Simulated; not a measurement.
CO₂ on several surfaces: where does it stick?

Plane-wave DFT, PBE+D3(BJ), scalar-relativistic PAW potentials, cutoff 420 eV, no spin-orbit coupling; no spin polarisation. One CO₂ on the relaxed slab of each surface, relaxed from 2 starts; the lowest end is kept. E_ads counts from the clean slab and the free molecule, negative is bound, no zero-point or thermal terms.

```tsv
surface	area per molecule (Å²)	slab thickness (Å)
Cu (Fm-3m)(100), top plane Cu	25	5.3
Ir (Fm-3m)(100), top plane Ir	29	5.8
TiC (Fm-3m)(111), top plane Ti	32	6.2
```

Order the surfaces by binding, and say what becomes of the molecule.

| surface | E_ads (eV) | ends as | lowest atom over the slab (Å) |
| --- | --- | --- | --- |
| TiC (Fm-3m)(111), top plane Ti | -5.36 | CO + O | 1.01 |
| Cu (Fm-3m)(100), top plane Cu | -0.28 | one piece | 3.05 |
| Ir (Fm-3m)(100), top plane Ir | -0.12 | one piece | 3.22 |

What does that mean for selective growth or etching at 400 K?

Where it stays in one piece the residence time is τ = 10⁻¹³ s × exp(−E_ads/k_BT): Cu (Fm-3m)(100), top plane Cu 10^-9 s, Ir (Fm-3m)(100), top plane Ir 10^-11 s. Where it came apart without a barrier in the relaxation, the energy is that of a reaction, and the way back is recombination. The spread of 5.24 eV between the strongest and the weakest surface is 152 k_BT, which favours TiC (Fm-3m)(111), top plane Ti. Selectivity in a process also hangs on barriers, coverage, defects and the groups that really cover the surface; few starts were tried, so lower ends can exist.

Spin-orbit coupling, left out, matters for the members with heavy elements. Slabs are thin, meshes coarse (errors of a tenth or two of an eV), and their faces ideal or simply closed, not reconstructed as in a reactor.

Cost: about 120 core-minutes for the runs cited, on Intel Xeon 6975P-C (Granite Rapids) (shared hosts).